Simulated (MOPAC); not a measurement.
# ZrS2 at PM7: moving one setting at a time

Aim: start from a run with usual settings and see what each changed setting does to the results.

Method: PM7, atoms fixed, no spin polarisation, in MOPAC 23.2.5.

## Step 1: The starting structure

It takes space group P-3m1 (No. 164, trigonal). Conventional cell: a = 3.674 Å, b = 3.674 Å, c = 5.857 Å, α = 90.00°, β = 90.00°, γ = 120.00°. Zr (site symmetry -3m) is surrounded by 6 S at 2.57 Å. S (site symmetry 3m) has 3 Zr at 2.57 Å as nearest neighbours.

Structure file:

```
Zr S
1.0
     3.67436    0.00000    0.00000
    -1.83718    3.18209    0.00000
     0.00000    0.00000    5.85714
Zr S
1 2
Direct
  0.00000 0.00000 0.00000
  0.66667 0.33333 0.75376
  0.33333 0.66667 0.24624
```

The structure type (database structure) is imposed and need not be the compound's stable one.

## Step 2: The reference run

The gap of PM6 and PM7 is a difference of Hartree-Fock-like orbital energies, with no screening; it often comes out too large, and it hangs on the parameters.

The input, run.mop:

```
PM7 1SCF GRADIENTS AUX(PRECISION=6) THREADS=1
crystal as a cluster of 3x3x2 conventional cells

Zr 0.000000 1 0.000000 1 0.000000 1
S 1.837181 1 1.060697 1 4.414903 1
S 0.000000 1 2.121394 1 1.442233 1
Zr 0.000000 1 0.000000 1 5.857136 1
S 1.837181 1 1.060697 1 10.272039 1
S 0.000000 1 2.121394 1 7.299369 1
Zr -1.837181 1 3.182091 1 0.000000 1
S 0.000000 1 4.242788 1 4.414903 1
S -1.837181 1 5.303485 1 1.442233 1
Zr -1.837181 1 3.182091 1 5.857136 1
S 0.000000 1 4.242788 1 10.272039 1
S -1.837181 1 5.303485 1 7.299369 1
Zr -3.674362 1 6.364182 1 0.000000 1
S -1.837181 1 7.424878 1 4.414903 1
S -3.674362 1 8.485575 1 1.442233 1
Zr -3.674362 1 6.364182 1 5.857136 1
S -1.837181 1 7.424878 1 10.272039 1
S -3.674362 1 8.485575 1 7.299369 1
Zr 3.674362 1 0.000000 1 0.000000 1
S 5.511543 1 1.060697 1 4.414903 1
S 3.674362 1 2.121394 1 1.442233 1
Zr 3.674362 1 0.000000 1 5.857136 1
S 5.511543 1 1.060697 1 10.272039 1
S 3.674362 1 2.121394 1 7.299369 1
Zr 1.837181 1 3.182091 1 0.000000 1
S 3.674362 1 4.242788 1 4.414903 1
S 1.837181 1 5.303485 1 1.442233 1
Zr 1.837181 1 3.182091 1 5.857136 1
S 3.674362 1 4.242788 1 10.272039 1
S 1.837181 1 5.303485 1 7.299369 1
Zr 0.000000 1 6.364182 1 0.000000 1
S 1.837181 1 7.424878 1 4.414903 1
S 0.000000 1 8.485575 1 1.442233 1
Zr 0.000000 1 6.364182 1 5.857136 1
S 1.837181 1 7.424878 1 10.272039 1
S 0.000000 1 8.485575 1 7.299369 1
Zr 7.348724 1 0.000000 1 0.000000 1
S 9.185905 1 1.060697 1 4.414903 1
S 7.348724 1 2.121394 1 1.442233 1
Zr 7.348724 1 0.000000 1 5.857136 1
S 9.185905 1 1.060697 1 10.272039 1
S 7.348724 1 2.121394 1 7.299369 1
Zr 5.511543 1 3.182091 1 0.000000 1
S 7.348724 1 4.242788 1 4.414903 1
S 5.511543 1 5.303485 1 1.442233 1
Zr 5.511543 1 3.182091 1 5.857136 1
S 7.348724 1 4.242788 1 10.272039 1
S 5.511543 1 5.303485 1 7.299369 1
Zr 3.674362 1 6.364182 1 0.000000 1
S 5.511543 1 7.424878 1 4.414903 1
S 3.674362 1 8.485575 1 1.442233 1
Zr 3.674362 1 6.364182 1 5.857136 1
S 5.511543 1 7.424878 1 10.272039 1
S 3.674362 1 8.485575 1 7.299369 1
Tv 11.023086 1 0.000000 1 0.000000 1
Tv -5.511543 1 9.546272 1 0.000000 1
Tv 0.000000 1 0.000000 1 11.714272 1
```

On the command line:

```
$ mopac run.mop
```

Output, cut to the lines that bear on the results:

```text
[...]
           Empirical Formula: Zr18 S36  =    54 atoms
[...]
     SCF FIELD WAS ACHIEVED
[...]
                                                       MOPAC v23.2.5 Linux
          FINAL HEAT OF FORMATION =       3404.19959 KCAL/MOL =   14243.17109 KJ/MOL
          H.o.F. per unit cell    =        189.12220 KCAL, for 18 unit cells, unit cell = Zr1 S2
          GRADIENT NORM           =        763.78815          =       103.93840 PER ATOM
          IONIZATION POTENTIAL    =          3.268142 EV
          HOMO LUMO ENERGIES (EV) =         -3.268  1.989
          NO. OF FILLED LEVELS    =        144
          MOLECULAR WEIGHT        =       2796.1200         POINT GROUP:  C1
          VOLUME OF UNIT CELL     =       1232.686 CUBIC ANGSTROMS
          DENSITY                 =          3.767 GRAMS/CC
                              A   =         11.023 ANGSTROMS
                              B   =         11.023 ANGSTROMS
                              C   =         11.714 ANGSTROMS
[...]
                             CARTESIAN COORDINATES
   1   Zr        0.000000000     0.000000000     0.000000000
   2    S        1.837181000     1.060697000     4.414903000
   3    S        0.000000000     2.121394000     1.442233000
   4   Zr        0.000000000     0.000000000     5.857136000
   5    S        1.837181000     1.060697000    10.272039000
   6    S        0.000000000     2.121394000     7.299369000
   7   Zr       -1.837181000     3.182091000     0.000000000
   8    S        0.000000000     4.242788000     4.414903000
   9    S       -1.837181000     5.303485000     1.442233000
  10   Zr       -1.837181000     3.182091000     5.857136000
  11    S        0.000000000     4.242788000    10.272039000
  12    S       -1.837181000     5.303485000     7.299369000
  13   Zr       -3.674362000     6.364182000     0.000000000
[...]
              NET ATOMIC CHARGES AND DIPOLE CONTRIBUTIONS
  ATOM NO.   TYPE          CHARGE      No. of ELECS.   s-Pop       p-Pop       d-Pop
    1         Zr           2.137929        1.8621     0.22220     0.06209     1.57778
    2          S          -1.069354        7.0694     1.90036     5.13216     0.03683
    3          S          -1.068978        7.0690     1.90034     5.13180     0.03684
    4         Zr           2.137885        1.8621     0.22222     0.06209     1.57780
    5          S          -1.069027        7.0690     1.90035     5.13184     0.03684
    6          S          -1.069196        7.0692     1.90035     5.13201     0.03684
    7         Zr           2.138028        1.8620     0.22212     0.06210     1.57775
    8          S          -1.068939        7.0689     1.90034     5.13176     0.03684
    9          S          -1.068901        7.0689     1.90034     5.13172     0.03684
   10         Zr           2.138018        1.8620     0.22213     0.06210     1.57775
   11          S          -1.069044        7.0690     1.90035     5.13186     0.03684
   12          S          -1.069005        7.0690     1.90034     5.13182     0.03684
[...]
 * JOB ENDED NORMALLY *
[...]
```

It took 43 s on 1 thread of Arm Neoverse V2, shared host; peak memory 0.078 GiB.

Gap 5.26 eV. The 54 atoms of the cluster fold only a few k-points onto the zone centre, so gap and energy may not be converged in the cluster's size. The state is unphysical (a heat of formation of +63 kcal/mol an atom), so these numbers say nothing of the crystal.

## Step 3: Change: CUTOFP = 40

run.mop: that of step 2 with these lines changed.

```diff
@@ -1,2 +1,2 @@
-PM7 1SCF GRADIENTS AUX(PRECISION=6) THREADS=1
+PM7 1SCF CUTOFP=40 GRADIENTS AUX(PRECISION=6) THREADS=1
 crystal as a cluster of 3x3x2 conventional cells
```

On the command line:

```
$ mopac run.mop
```

Output:

```text
[... start of the log left out ...]
    46        Zr          5.5115      3.1821      5.8571
    47         S          7.3487      4.2428     10.2720
    48         S          5.5115      5.3035      7.2994
    49        Zr          3.6744      6.3642      0.0000
    50         S          5.5115      7.4249      4.4149
    51         S          3.6744      8.4856      1.4422
    52        Zr          3.6744      6.3642      5.8571
    53         S          5.5115      7.4249     10.2720
    54         S          3.6744      8.4856      7.2994

 General Reference for PM7:
 "Optimization of Parameters for Semiempirical Methods VI: More Modifications to the
 NDDO Approximations and Re-optimization of Parameters", J. J. P. Stewart, J. Mol. Mod., 1:32, 19 (2013)

           Empirical Formula: Zr18 S36  =    54 atoms

          Excessive size of lattice vector summation
          To avoid this problem, pack atoms more tightly in the central unit cell (try MAKPOL)
          To over-ride this safety check, add keyword 'GEO-OK'

 ******************************************************************************
 *                                                                            *
 *     Error and normal termination messages reported in this calculation     *
 *                                                                            *
 * Excessive size of lattice vector summation                                 *
 * JOB ENDED NORMALLY                                                         *
 *                                                                            *
 ******************************************************************************

 TOTAL JOB TIME:             0.00 SECONDS

 == MOPAC DONE ==
```

Wall time 0.04 s (1 thread of Arm Neoverse V2, shared host); peak memory 0.014 GiB.

The program refused the job: «Excessive size of lattice vector summation».

## Step 4: Change: method = RM1

run.mop: that of step 3 with these lines changed.

```diff
@@ -1,2 +1,2 @@
-PM7 1SCF CUTOFP=40 GRADIENTS AUX(PRECISION=6) THREADS=1
+RM1 1SCF GRADIENTS AUX(PRECISION=6) THREADS=1
 crystal as a cluster of 3x3x2 conventional cells
```

On the command line:

```
$ mopac run.mop
```

Output:

```text
[... start of the log left out ...]
    46        Zr          5.5115      3.1821      5.8571
    47         S          7.3487      4.2428     10.2720
    48         S          5.5115      5.3035      7.2994
    49        Zr          3.6744      6.3642      0.0000
    50         S          5.5115      7.4249      4.4149
    51         S          3.6744      8.4856      1.4422
    52        Zr          3.6744      6.3642      5.8571
    53         S          5.5115      7.4249     10.2720
    54         S          3.6744      8.4856      7.2994

  S: (RM1): G.B. ROCHA, R.O. FREIRE, A.M.SIMAS, J.J.P. STEWART, J. COMP. CHEM. 27, 1101 (2006)
 DATA ARE NOT AVAILABLE FOR ELEMENT NO. 40

          SOME ELEMENTS HAVE BEEN SPECIFIED FOR WHICH
          NO PARAMETERS ARE AVAILABLE.  CALCULATION STOPPED.

          Parameters for some elements are missing

           Empirical Formula: Zr18 S36  =    54 atoms

 ******************************************************************************
 *                                                                            *
 *     Error and normal termination messages reported in this calculation     *
 *                                                                            *
 * Parameters for some elements are missing                                   *
 * JOB ENDED NORMALLY                                                         *
 *                                                                            *
 ******************************************************************************

 TOTAL JOB TIME:             0.00 SECONDS

 == MOPAC DONE ==
```

It took 0.04 s on 1 thread of Arm Neoverse V2, shared host; peak memory 0.014 GiB.

The program refused the job: «Parameters for some elements are missing».

## Step 5: Change: method = MNDO

run.mop: that of step 4 with these lines changed.

```diff
@@ -1,2 +1,2 @@
-RM1 1SCF GRADIENTS AUX(PRECISION=6) THREADS=1
+MNDO 1SCF GRADIENTS AUX(PRECISION=6) THREADS=1
 crystal as a cluster of 3x3x2 conventional cells
```

On the command line:

```
$ mopac run.mop
```

Output:

```text
[... start of the log left out ...]
    46        Zr          5.5115      3.1821      5.8571
    47         S          7.3487      4.2428     10.2720
    48         S          5.5115      5.3035      7.2994
    49        Zr          3.6744      6.3642      0.0000
    50         S          5.5115      7.4249      4.4149
    51         S          3.6744      8.4856      1.4422
    52        Zr          3.6744      6.3642      5.8571
    53         S          5.5115      7.4249     10.2720
    54         S          3.6744      8.4856      7.2994

  S: (MNDO): M.J.S.DEWAR, C.H. REYNOLDS, J. COMP. CHEM. 7, 140-143 (1986)
 DATA ARE NOT AVAILABLE FOR ELEMENT NO. 40

          SOME ELEMENTS HAVE BEEN SPECIFIED FOR WHICH
          NO PARAMETERS ARE AVAILABLE.  CALCULATION STOPPED.

          Parameters for some elements are missing

           Empirical Formula: Zr18 S36  =    54 atoms

 ******************************************************************************
 *                                                                            *
 *     Error and normal termination messages reported in this calculation     *
 *                                                                            *
 * Parameters for some elements are missing                                   *
 * JOB ENDED NORMALLY                                                         *
 *                                                                            *
 ******************************************************************************

 TOTAL JOB TIME:             0.00 SECONDS

 == MOPAC DONE ==
```

Run time: 0.04 s. Hardware: 1 thread of Arm Neoverse V2, shared host; peak memory 0.014 GiB.

The program refused the job: «Parameters for some elements are missing».

## Step 6: Change: method = AM1

run.mop: that of step 5 with these lines changed.

```diff
@@ -1,2 +1,2 @@
-MNDO 1SCF GRADIENTS AUX(PRECISION=6) THREADS=1
+AM1 1SCF GRADIENTS AUX(PRECISION=6) THREADS=1
 crystal as a cluster of 3x3x2 conventional cells
```

On the command line:

```
$ mopac run.mop
```

Output:

```text
[... start of the log left out ...]
    46        Zr          5.5115      3.1821      5.8571
    47         S          7.3487      4.2428     10.2720
    48         S          5.5115      5.3035      7.2994
    49        Zr          3.6744      6.3642      0.0000
    50         S          5.5115      7.4249      4.4149
    51         S          3.6744      8.4856      1.4422
    52        Zr          3.6744      6.3642      5.8571
    53         S          5.5115      7.4249     10.2720
    54         S          3.6744      8.4856      7.2994

  S: (AM1): M.J.S. DEWAR, Y-C YUAN, INORGANIC CHEMISTRY, 29, 3881:3890,  (1990)
 DATA ARE NOT AVAILABLE FOR ELEMENT NO. 40

          SOME ELEMENTS HAVE BEEN SPECIFIED FOR WHICH
          NO PARAMETERS ARE AVAILABLE.  CALCULATION STOPPED.

          Parameters for some elements are missing

           Empirical Formula: Zr18 S36  =    54 atoms

 ******************************************************************************
 *                                                                            *
 *     Error and normal termination messages reported in this calculation     *
 *                                                                            *
 * Parameters for some elements are missing                                   *
 * JOB ENDED NORMALLY                                                         *
 *                                                                            *
 ******************************************************************************

 TOTAL JOB TIME:             0.00 SECONDS

 == MOPAC DONE ==
```

Wall time 0.04 s (1 thread of Arm Neoverse V2, shared host); peak memory 0.014 GiB.

The program refused the job: «Parameters for some elements are missing».

## Step 7: Change: CHARGE = 2

run.mop: that of step 6 with these lines changed.

```diff
@@ -1,2 +1,2 @@
-AM1 1SCF GRADIENTS AUX(PRECISION=6) THREADS=1
+PM7 1SCF CHARGE=2 GRADIENTS AUX(PRECISION=6) THREADS=1
 crystal as a cluster of 3x3x2 conventional cells
```

On the command line:

```
$ mopac run.mop
```

Output:

```text
[... start of the log left out ...]
                              PM7 CALCULATION RESULTS

 *******************************************************************************
 *  PM7        - The PM7 Hamiltonian to be used
 *
 *
 *
 *                 CHARGE ON SYSTEM = +2
 *
 *
 *

          INFINITE SYSTEMS MUST HAVE A ZERO CHARGE ON THE UNIT CELL

          Unit cell has a charge. Correct fault and re-submit
 *
 *  Errors detected in keywords.  Job stopped here to avoid wasting time.
 *
 *******************************************************************************

 ******************************************************************************
 *                                                                            *
 *     Error and normal termination messages reported in this calculation     *
 *                                                                            *
 * Unit cell has a charge. Correct fault and re-submit                        *
 * JOB ENDED NORMALLY                                                         *
 *                                                                            *
 ******************************************************************************

 TOTAL JOB TIME:             0.00 SECONDS

 == MOPAC DONE ==
```

Run time: 0.03 s. Hardware: 1 thread of Arm Neoverse V2, shared host; peak memory 0.014 GiB.

The program refused the job: «Unit cell has a charge. Correct fault and re-submit».

## Step 8: Change: cluster = 1x1x1

The input, run.mop:

```
PM7 1SCF GRADIENTS AUX(PRECISION=6) THREADS=1
crystal as a cluster of 1x1x1 conventional cells

Zr 0.000000 1 0.000000 1 0.000000 1
S 1.837181 1 1.060697 1 4.414903 1
S 0.000000 1 2.121394 1 1.442233 1
Tv 3.674362 1 0.000000 1 0.000000 1
Tv -1.837181 1 3.182091 1 0.000000 1
Tv 0.000000 1 0.000000 1 5.857136 1
```

On the command line:

```
$ mopac run.mop
```

Output:

```text
[... start of the log left out ...]
     1        Zr          0.0000      0.0000      0.0000
     2         S          1.8372      1.0607      4.4149
     3         S          0.0000      2.1214      1.4422

 General Reference for PM7:
 "Optimization of Parameters for Semiempirical Methods VI: More Modifications to the
 NDDO Approximations and Re-optimization of Parameters", J. J. P. Stewart, J. Mol. Mod., 1:32, 19 (2013)

           Empirical Formula: Zr S2  =     3 atoms

          Translation vector length 1:    3.674 Angstroms
          Translation vector length 2:    3.674 Angstroms
          Translation vector length 3:    5.857 Angstroms

          Distance between faces 2 and 3 is unreasonably small: 3.182 Angstroms, min: 4.000
          Distance between faces 1 and 3 is unreasonably small: 3.182 Angstroms, min: 4.000

          One or more translation vectors are unreasonably small
          To over-ride this safety check, add keyword 'GEO-OK'

 ******************************************************************************
 *                                                                            *
 *     Error and normal termination messages reported in this calculation     *
 *                                                                            *
 * One or more translation vectors are unreasonably small                     *
 * JOB ENDED NORMALLY                                                         *
 *                                                                            *
 ******************************************************************************

 TOTAL JOB TIME:             0.00 SECONDS

 == MOPAC DONE ==
```

It took 0.04 s on 1 thread of Arm Neoverse V2, shared host; peak memory 0.014 GiB.

The program refused the job.

## Step 9: Change: cluster = 4x4x3

The input, run.mop:

```
PM7 1SCF GRADIENTS AUX(PRECISION=6) THREADS=1
crystal as a cluster of 4x4x3 conventional cells

Zr 0.000000 1 0.000000 1 0.000000 1
S 1.837181 1 1.060697 1 4.414903 1
S 0.000000 1 2.121394 1 1.442233 1
Zr 0.000000 1 0.000000 1 5.857136 1
S 1.837181 1 1.060697 1 10.272039 1
S 0.000000 1 2.121394 1 7.299369 1
Zr 0.000000 1 0.000000 1 11.714272 1
S 1.837181 1 1.060697 1 16.129175 1
S 0.000000 1 2.121394 1 13.156504 1
Zr -1.837181 1 3.182091 1 0.000000 1
[... 133 more atoms ...]
S 5.511543 1 11.667666 1 13.156504 1
Tv 14.697448 1 0.000000 1 0.000000 1
Tv -7.348724 1 12.728363 1 0.000000 1
Tv 0.000000 1 0.000000 1 17.571407 1
```

On the command line:

```
$ mopac run.mop
```

Output:

```text
[... start of the log left out ...]
   121        Zr          9.1859      3.1821      5.8571
   122         S         11.0231      4.2428     10.2720
   123         S          9.1859      5.3035      7.2994
   124        Zr          9.1859      3.1821     11.7143
   125         S         11.0231      4.2428     16.1292
   126         S          9.1859      5.3035     13.1565
   127        Zr          7.3487      6.3642      0.0000
   128         S          9.1859      7.4249      4.4149
   129         S          7.3487      8.4856      1.4422
   130        Zr          7.3487      6.3642      5.8571
   131         S          9.1859      7.4249     10.2720
   132         S          7.3487      8.4856      7.2994
   133        Zr          7.3487      6.3642     11.7143
   134         S          9.1859      7.4249     16.1292
   135         S          7.3487      8.4856     13.1565
   136        Zr          5.5115      9.5463      0.0000
   137         S          7.3487     10.6070      4.4149
   138         S          5.5115     11.6677      1.4422
   139        Zr          5.5115      9.5463      5.8571
   140         S          7.3487     10.6070     10.2720
   141         S          5.5115     11.6677      7.2994
   142        Zr          5.5115      9.5463     11.7143
   143         S          7.3487     10.6070     16.1292
   144         S          5.5115     11.6677     13.1565

 General Reference for PM7:
 "Optimization of Parameters for Semiempirical Methods VI: More Modifications to the
 NDDO Approximations and Re-optimization of Parameters", J. J. P. Stewart, J. Mol. Mod., 1:32, 19 (2013)

           Empirical Formula: Zr48 S96  =   144 atoms

      RHF CALCULATION, NO. OF DOUBLY OCCUPIED LEVELS = 384
```

It took 5 min on 1 thread of Arm Neoverse V2, shared host.

The run met its time limit.

## Step 10: What moved

| change | ends | gap (eV) | energy (meV/atom) | pressure (GPa) | time |
| --- | --- | --- | --- | --- | --- |
| none | converged | 5.26 | 0 | – | 43 s |
| CUTOFP = 40 | refused | – | – | – | 0.04 s |
| method = RM1 | refused | – | – | – | 0.04 s |
| method = MNDO | refused | – | – | – | 0.04 s |
| method = AM1 | refused | – | – | – | 0.04 s |
| CHARGE = 2 | refused | – | – | – | 0.03 s |
| cluster = 1x1x1 | refused | – | – | – | 0.04 s |
| cluster = 4x4x3 | time limit | – | – | – | 5 min |

The first row holds values, the others changes from it. Keys are the program's: temperature in eV (tblite) or K (CP2K), cutoffs in Ry, CUTOFP in Å. 7 of the 7 changes gave no result. The reference state itself is unphysical, so no row gives a property of the crystal; the table shows only how the method answers to its settings.
